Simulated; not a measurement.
**ThRu3B2 (ThB2Ru3-type): how the settings move a single-point run**

Question: which choices in the input matter for ThRu3B2 (ThB2Ru3-type)?

Method: reference: DFT PBE, scalar-relativistic, plane waves, PAW.

23 further runs of the same task are left out: 1 that didn't finish, 22 set aside as unsound or not needed.

## Step 1: The starting structure

It takes space group P6/mmm (No. 191, hexagonal). The conventional cell has a = 5.528 Å, b = 5.528 Å, c = 3.070 Å, α = 90.00°, β = 90.00°, γ = 120.00°. Th (site symmetry 6/mmm) has 2 Th at 3.07 Å and 12 Ru at 3.16 Å and 6 B at 3.19 Å as nearest neighbours. B (site symmetry -6m2) is surrounded by 6 Ru at 2.21 Å and 3 Th at 3.19 Å. Ru (site symmetry mmm) has 4 B at 2.21 Å as nearest neighbours.

Coordinates:

```
CELL_PARAMETERS angstrom
5.52800 0.00000 0.00000
-2.76400 4.78739 0.00000
0.00000 0.00000 3.07000
ATOMIC_POSITIONS crystal
Th 0.00000 0.00000 0.00000
B 0.33333 0.66667 0.00000
B 0.66667 0.33333 0.00000
Ru 0.50000 0.00000 0.50000
Ru 0.50000 0.50000 0.50000
Ru 0.00000 0.50000 0.50000
```

## Step 2: Reference

input.yaml reads:

```yaml
crystal:
  lattice:
    - [5.5280007347, 0.0, 0.0]
    - [-2.7640003673, 4.7873890684, 0.0]
    - [0.0, 0.0, 3.0700000309]
  atoms:
    - { symbol: Th, position: [0.0, 0.0, 0.0] }
    - { symbol: B, position: [0.3333333333, 0.6666666667, 0.0] }
    - { symbol: B, position: [0.6666666667, 0.3333333333, 0.0] }
    - { symbol: Ru, position: [0.5, 0.0, 0.5] }
    - { symbol: Ru, position: [0.5, 0.5, 0.5] }
    - { symbol: Ru, position: [0.0, 0.5, 0.5] }
basis:
  ecutwfc: 420
  ecutrho_ratio: 4
kpoints:
  mp_grid: { grid: [6, 6, 8] }
hamiltonian:
  xc: pbe
scf:
  occupations: { method: gaussian, width: 0.05 }
output:
  forces: true
  stress: true
  eigenvalues: true
```

Command:

```console
$ dft run input.yaml --threads 8 --pin off --max-ram 12288MiB --backend cpu --events-out ev --progress --plain --runs-dir out
```

The main lines of its log:

```text
[...]
Basis set: ecut = 420 eV, 1589 PW (Γ), exchange–correlation on 80×80×48 points (8 copies of the dense FFT grid, shifted against one another)
[...]
k-points: 35 of 288
[...]
SCF iter   1: F=—  HF=-31184.587945 eV  |F-HF|=—  |Δ(HF+E_count)|=         —  Δρ=6.15e-3  dr2=5.89e-2  ethr=1.77e-3  ⟨swp⟩=5.0  Hψ=4691  notcnv=0  defer=1
preconditioner: auto → Kerker (q_TF=auto, 2.635 Å⁻¹)  [metal: Δε(μ)=0.036 eV  Ē_g=7.283 eV  σ=0.050 eV  W_gap=0.35  n_scr=32 (ndim 8)  ℏωp=26.1 eV  f_vac=0.000  D(μ)=5.00/eV (n_scr^D=56)]
SCF iter   2: F=—  HF=-31184.585524 eV  |F-HF|=—  |Δ(HF+E_count)|=   2.42e-3  Δρ=2.12e-3  dr2=5.81e-3  ethr=8.93e-5  ⟨swp⟩=1.5  Hψ=1724  notcnv=0  defer=25
[...]
SCF iter   5: F=—  HF=-31184.585487 eV  |F-HF|=—  |Δ(HF+E_count)|=   6.36e-6  Δρ=3.77e-5  dr2=1.32e-6  ethr=2.08e-8  ⟨swp⟩=2.0  Hψ=1790  notcnv=0  defer=25
SCF iter   6: F=-31184.585487 eV  HF=-31184.585487 eV  |F-HF|=3.60e-8  |Δ(HF+E_count)|=   1.28e-7  Δρ=8.98e-6  dr2=6.16e-8  ethr=1.52e-10  ⟨swp⟩=7.9  Hψ=6527  notcnv=0
[...]
SCF converged after 6 iterations
Free energy (F): -31184.585487 eV
[...]
E sigma→0 (E₀):  -31184.581516 eV
[...]
Fermi energy:    19.420189 eV
[...]
  P = ⅓ Tr σ = 1.8371 GPa (18.371 kbar)
[...]
```

Run time: 1.1 s. Hardware: 8 threads of Arm Neoverse V1, shared host; peak memory 0.55 GiB.

## Step 3: Changed: accuracy medium

input.yaml reads:

```yaml
crystal:
  lattice:
    - [5.535561846798, -2.890711140955e-11, 0.0]
    - [-2.767780923374, 4.793937183562, 0.0]
    - [0.0, 0.0, 3.061619034803]
  atoms:
    - { symbol: Th, position: [7.301663686763e-37, -8.381090388626e-37, 0.0] }
    - { symbol: B, position: [0.3333333333333, 0.6666666666667, 0.0] }
    - { symbol: B, position: [0.6666666666667, 0.3333333333333, 0.0] }
    - { symbol: Ru, position: [0.5, 4.038967834732e-28, 0.5] }
    - { symbol: Ru, position: [0.5, 0.5, 0.5] }
    - { symbol: Ru, position: [2.775557561563e-17, 0.5, 0.5] }
basis:
  ecutwfc: 420
  ecutrho_ratio: 4
kpoints:
  mp_grid: { grid: [6, 6, 8] }
hamiltonian:
  xc: pbe
scf:
  occupations: { method: gaussian, width: 0.05 }
output:
  forces: true
  stress: true
accuracy: medium
```

Command:

```console
$ dft run input.yaml --threads 8 --pin off --max-ram 12288MiB --backend cpu --events-out ev --progress --plain --runs-dir out
```

Standard output (excerpt; [...] marks lines left out):

```text
Warning: RAYON_NUM_THREADS=8 ignored (pool sized by the plan → 8); use --threads N
[...]
Pseudopotentials: kind: paw
Pseudopotential: Th, paw, valence charge 12, recommended cutoff 420 eV (normal), Th.paw
Pseudopotential: B, paw, valence charge 3, recommended cutoff 420 eV (normal), B.paw
Pseudopotential: Ru, paw, valence charge 16, recommended cutoff 420 eV (normal), Ru.paw
Functional definition: PBE
[...]
Crystal: 6 atoms, lattice volume = 81.247 Å³
Basis set: ecut = 420 eV, 1571 PW (Γ), exchange–correlation on 80×80×48 points (8 copies of the dense FFT grid, shifted against one another)
Bands: 39, of which v1, the nominal top of the filled ones, is band 33 counted from 1 (32 counted from 0)
Symmetry: 24 space group operations
Space group: P6/mmm (ITA 191), of the structure as read, at distance tolerance 4.3e-5 Å
k-points: 35 of 288
[...]
SCF iter   1: F=—  HF=-31184.588405 eV  |F-HF|=—  |Δ(HF+E_count)|=         —  Δρ=5.86e-3  dr2=5.21e-2  ethr=1.77e-3  ⟨swp⟩=5.1  Hψ=4760  notcnv=0
[...]
SCF iter   6: F=-31184.586106 eV  HF=-31184.586106 eV  |F-HF|=6.54e-8  |Δ(HF+E_count)|=   6.67e-8  Δρ=9.23e-6  dr2=8.63e-8  ethr=1.52e-10  ⟨swp⟩=5.0  Hψ=5221  notcnv=0
[...]
SCF converged after 6 iterations
Free energy (F): -31184.586106 eV
[...]
E sigma→0 (E₀):  -31184.582073 eV
Entropy (-TS):   -0.008066 eV (-1.344 meV/atom)
Fermi energy:    19.411377 eV
[...]
--- Forces (eV/Å), atoms counted from 1 ---
  atom   1  Th     0.00000000    -0.00000000     0.00000000
  atom   2  B     -0.00000000     0.00000000     0.00000000
  atom   3  B      0.00000000    -0.00000000     0.00000000
  atom   4  Ru     0.00000000    -0.00000000     0.00000000
  atom   5  Ru    -0.00000000     0.00000000     0.00000000
  atom   6  Ru     0.00000000     0.00000000     0.00000000
[...]
--- Stress (GPa, compression-positive) ---
        1.802562      -0.000000       0.000000
        0.000000       1.802562       0.000000
        0.000000       0.000000       1.805331
  P = ⅓ Tr σ = 1.8035 GPa (18.035 kbar)
```

Run time: 1 s. Hardware: 8 threads of Arm Neoverse V1, shared host; peak memory 0.54 GiB.

Changing the accuracy level and cell hardly moves the energy: -0.1 meV/atom.

## Step 4: Changed: occupations.method methfessel_paxton, occupations.width 0.1

input.yaml reads:

```yaml
crystal:
  lattice:
    - [5.535561846798, -2.890711140955e-11, 0.0]
    - [-2.767780923374, 4.793937183562, 0.0]
    - [0.0, 0.0, 3.061619034803]
  atoms:
    - { symbol: Th, position: [7.301663686763e-37, -8.381090388626e-37, 0.0] }
    - { symbol: B, position: [0.3333333333333, 0.6666666666667, 0.0] }
    - { symbol: B, position: [0.6666666666667, 0.3333333333333, 0.0] }
    - { symbol: Ru, position: [0.5, 4.038967834732e-28, 0.5] }
    - { symbol: Ru, position: [0.5, 0.5, 0.5] }
    - { symbol: Ru, position: [2.775557561563e-17, 0.5, 0.5] }
basis:
  ecutwfc: 420
  ecutrho_ratio: 4
kpoints:
  mp_grid: { grid: [6, 6, 8] }
hamiltonian:
  xc: pbe
scf:
  occupations: { method: methfessel_paxton, width: 0.1 }
output:
  forces: true
  stress: true
```

Command:

```console
$ dft run input.yaml --threads 8 --pin off --max-ram 12288MiB --backend cpu --events-out ev --progress --plain --runs-dir out
```

Standard output (excerpt; [...] marks lines left out):

```text
Warning: RAYON_NUM_THREADS=8 ignored (pool sized by the plan → 8); use --threads N
[...]
[... 5 set-up lines as earlier in the session ...]
[...]
Crystal: 6 atoms, lattice volume = 81.247 Å³
Basis set: ecut = 420 eV, 1571 PW (Γ), exchange–correlation on 80×80×48 points (8 copies of the dense FFT grid, shifted against one another)
Bands: 39, of which v1, the nominal top of the filled ones, is band 33 counted from 1 (32 counted from 0)
[... 2 set-up lines as earlier in the session ...]
k-points: 35 of 288
[...]
SCF converged after 6 iterations
Stability not checked: this state was not tested for a lower state beside it, because cold or Methfessel-Paxton smearing, or corrected tetrahedra, fill the levels in a way that the test cannot read (fill_not_monotonic; see scf.lower_state_search)
Free energy (F): -31184.583405 eV
[...]
E sigma→0 (E₀):  -31184.582587 eV
Entropy (-TS):   -0.003272 eV (-0.545 meV/atom)
Fermi energy:    19.413329 eV
[...]
--- Forces (eV/Å), atoms counted from 1 ---
  atom   1  Th     0.00000000     0.00000000     0.00000000
  atom   2  B     -0.00000000     0.00000000     0.00000000
  atom   3  B      0.00000000    -0.00000000     0.00000000
  atom   4  Ru    -0.00000000    -0.00000000     0.00000000
  atom   5  Ru     0.00000000    -0.00000000     0.00000000
  atom   6  Ru     0.00000000     0.00000000     0.00000000
[...]
--- Stress (GPa, compression-positive) ---
        1.820825       0.000000       0.000000
       -0.000000       1.820825       0.000000
        0.000000       0.000000       1.785139
  P = ⅓ Tr σ = 1.8089 GPa (18.089 kbar)
```

It took 1 s on 8 threads of Arm Neoverse V1, shared host; peak memory 0.53 GiB.

Changing the smearing and cell leaves the energy as it was (-0.2 meV/atom).

## Step 5: Changing settings: occupations.method tetrahedron_uncorrected, width left out

input.yaml reads:

```yaml
crystal:
  lattice:
    - [5.535561846798, -2.890711140955e-11, 0.0]
    - [-2.767780923374, 4.793937183562, 0.0]
    - [0.0, 0.0, 3.061619034803]
  atoms:
    - { symbol: Th, position: [7.301663686763e-37, -8.381090388626e-37, 0.0] }
    - { symbol: B, position: [0.3333333333333, 0.6666666666667, 0.0] }
    - { symbol: B, position: [0.6666666666667, 0.3333333333333, 0.0] }
    - { symbol: Ru, position: [0.5, 4.038967834732e-28, 0.5] }
    - { symbol: Ru, position: [0.5, 0.5, 0.5] }
    - { symbol: Ru, position: [2.775557561563e-17, 0.5, 0.5] }
basis:
  ecutwfc: 420
  ecutrho_ratio: 4
kpoints:
  mp_grid: { grid: [6, 6, 8] }
hamiltonian:
  xc: pbe
scf:
  occupations: { method: tetrahedron_uncorrected }
output:
  forces: true
  stress: true
```

Command:

```console
$ dft run input.yaml --threads 8 --pin off --max-ram 12288MiB --backend cpu --events-out ev --progress --plain --runs-dir out
```

Standard output (excerpt; [...] marks lines left out):

```text
Warning: RAYON_NUM_THREADS=8 ignored (pool sized by the plan → 8); use --threads N
[...]
[... 5 set-up lines as earlier in the session ...]
[...]
Crystal: 6 atoms, lattice volume = 81.247 Å³
Basis set: ecut = 420 eV, 1571 PW (Γ), exchange–correlation on 80×80×48 points (8 copies of the dense FFT grid, shifted against one another)
Bands: 40, of which v1, the nominal top of the filled ones, is band 33 counted from 1 (32 counted from 0)
[... 2 set-up lines as earlier in the session ...]
k-points: 35 of 288
[...]
SCF iter   7: F=-31184.514517 eV  HF=-31184.514517 eV  |F-HF|=2.84e-9  |Δ(HF+E_count)|=   1.76e-8  Δρ=2.77e-6  dr2=5.68e-9  ethr=1.52e-10  ⟨swp⟩=6.0  Hψ=5020  notcnv=0
[...]
SCF converged after 7 iterations
Free energy (F): -31184.514517 eV
[...]
E sigma→0 (E₀):  -31184.514517 eV
Entropy (-TS):   -0.002479 eV (-0.413 meV/atom)
Fermi energy:    19.433335 eV
[...]
--- Forces (eV/Å), atoms counted from 1 ---
  atom   1  Th    -0.00000000     0.00000000     0.00000000
  atom   2  B     -0.00000000     0.00000000     0.00000000
  atom   3  B      0.00000000    -0.00000000     0.00000000
  atom   4  Ru     0.00000000    -0.00000000     0.00000000
  atom   5  Ru    -0.00000000     0.00000000     0.00000000
  atom   6  Ru     0.00000000     0.00000000     0.00000000
[...]
--- Stress (GPa, compression-positive) ---
        1.693214       0.000000       0.000000
        0.000000       1.693214       0.000000
        0.000000       0.000000       2.436535
  P = ⅓ Tr σ = 1.9410 GPa (19.410 kbar)
--- Band table (eV; the first three rows and the last of 35) ---
[...]
```

Wall time 1.1 s (8 threads of Arm Neoverse V1, shared host); peak memory 0.53 GiB.

Changing the smearing and cell moves the energy by +11.2 meV/atom (σ→0 values). More than one kind of setting changed, and this run alone doesn't tell their shares apart.

## Step 6: Comparison

```csv
run,ending,energy change,pressure (GPa),gap (eV),force (eV/Å),cycles,time
reference,converged,0,1.8,0.00,0.00,6,1.1 s
1: accuracy medium,converged,-0.1 meV/atom (other cell),1.8,0.00,0.00,6,1 s
"2: occupations.method methfessel_paxton, occupations.width 0.1",converged,-0.2 meV/atom (σ→0) (other cell),1.8,0.00,0.00,6,1 s
"3: occupations.method tetrahedron_uncorrected, width left out",converged,+11.2 meV/atom (σ→0) (other cell),1.9,0.00,0.00,7,1.1 s
```

Residual by cycle in the longest SCF loop of each run; runs are numbered as in the table. The quantity is the density residual dr2, in eV.

```csv
cycle,reference,run 1,run 2,run 3
1,0.0589,0.0521,0.0501,0.0298
2,0.00581,0.0047,0.00415,0.00284
3,2.2e-4,2.6e-4,2.5e-4,8.5e-4
4,1.4e-5,8.6e-6,8.1e-6,1.0e-4
5,1.3e-6,8.7e-7,7.8e-7,6.0e-6
6,6.2e-8,8.6e-8,7.4e-8,1.6e-7
7,-,-,-,5.7e-9
```

The pressure spans 1.8 to 1.9 GPa over the reference and the converged variants. The reference has no spin polarisation; with Ru present, a magnetic state may lie lower.
